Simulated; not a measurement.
Write the native input for the program that does the following.

| Item | Value |
| --- | --- |
| Task | relaxation of cell and atoms |
| Functional | PBEsol |
| Potentials or basis | all-electron LAPW, scalar-relativistic |
| Basis error allowed | 0.001 eV/atom |
| k mesh | 8 × 8 × 8 |
| Occupations | fermi-dirac, width 0.05 eV |
| Spin | no spin polarisation |
| Target pressure | 20 GPa |

The system is BaO.

```
CELL_PARAMETERS angstrom
0.00000 2.75000 2.75000
2.75000 0.00000 2.75000
2.75000 2.75000 0.00000
ATOMIC_POSITIONS crystal
Ba 0.00000 0.00000 0.00000
O 0.50000 0.50000 0.50000
```

One way to write it, as run:

input.yaml

```yaml
crystal:
  lattice:
    - [0.0, 2.75, 2.75]
    - [2.75, 0.0, 2.75]
    - [2.75, 2.75, 0.0]
  atoms:
    - { symbol: Ba, position: [0.0, 0.0, 0.0] }
    - { symbol: O, position: [0.5, 0.5, 0.5] }
kpoints:
  mp_grid: { grid: [8, 8, 8] }
scf:
  occupations: { method: fermi_dirac, width: 0.05 }
hamiltonian:
  xc: pbesol
  pseudopotentials: { kind: all_electron, lapw: { basis_error: 0.001 } }
output:
  forces: true
  stress: true
relax:
  f_tol: 0.005
  max_steps: 60
  cell: { p_target: 20 }
```

Potentials or basis: all-electron LAPW, scalar-relativistic.

Command:

```console
$ dft run input.yaml --threads 1 --pin off --max-ram 3072MiB --backend cpu --events-out ev --progress --plain --runs-dir out
```

It gave:

```yaml
Relaxed_volume: 17.40 Å³/atom
Relaxed_cell: a = 3.665 Å, b = 3.665 Å, c = 3.665 Å, α = 60.00°, β = 60.00°, γ = 60.00°
Space_group_after_relaxing_to_0.05_Å: Fm-3m (No. 225)
Energy_change_on_relaxing_the_enthalpy_is_what_falls: +174.6 meV/atom
Ionic_steps: 6
Pressure_after_relaxing: 20.0 GPa
Band_gap_on_the_k_mesh: 0.99 eV
```

Caveat: the volume moved by over 15 %; spin-orbit coupling is left out, which moves the levels of the heavy elements.

Run time: 10 s on 1 thread of Intel(R) Xeon(R) 6975P-C (Granite Rapids) (shared host), peak memory 0.29 GiB.
